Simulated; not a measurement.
**Alloying Ta with W**

Method: DFT r2SCAN, scalar-relativistic, plane waves, PAW. (500 eV cutoff, 14×14×14 k-mesh, Gaussian smearing of 0.10 eV, no spin polarisation)

Starting point, cell and atoms relaxed:

```xyz
3
Lattice="3.3047 0.0000 0.0000 0.0000 3.3047 0.0000 -1.6523 -1.6523 4.9570" Properties=species:S:1:pos:R:3 pbc="T T T"
Ta    0.0000    0.0000    0.0000
Ta    0.0000    0.0000    3.3047
Ta    1.6523    1.6523    1.6523
```

W takes some of the 3 Ta sites (atoms counted from 1 in the order above); cell and atoms are relaxed within the symmetry of each ordered start. The mixing energy is per mixed site over the two end members in this structure and cell, which needn't be the stable phases, so a gain doesn't show that the mixture is stable. These are small ordered cells, not random alloys.

Spin–orbit coupling is left out, which can shift energies with elements as heavy as these.

End members: Ta at 18.04 Å³/atom and W at 15.91 Å³/atom.

(1) Do Ta and W mix with a gain or a cost in energy here?

(2) How well does Vegard's rule hold for the volume?

## Answers

(1) With a gain in all cells computed: -78.9 meV/site at x = 0.333 (sites 1), -118.8 meV/site at x = 0.667 (sites 1 3).

(2) The excess over the straight line is -0.67 % at x = 0.333, -0.84 % at x = 0.667.

Cost: 4 runs of about 10 core-minutes in all, on Intel Xeon Processor @ 2.70GHz (shared hosts).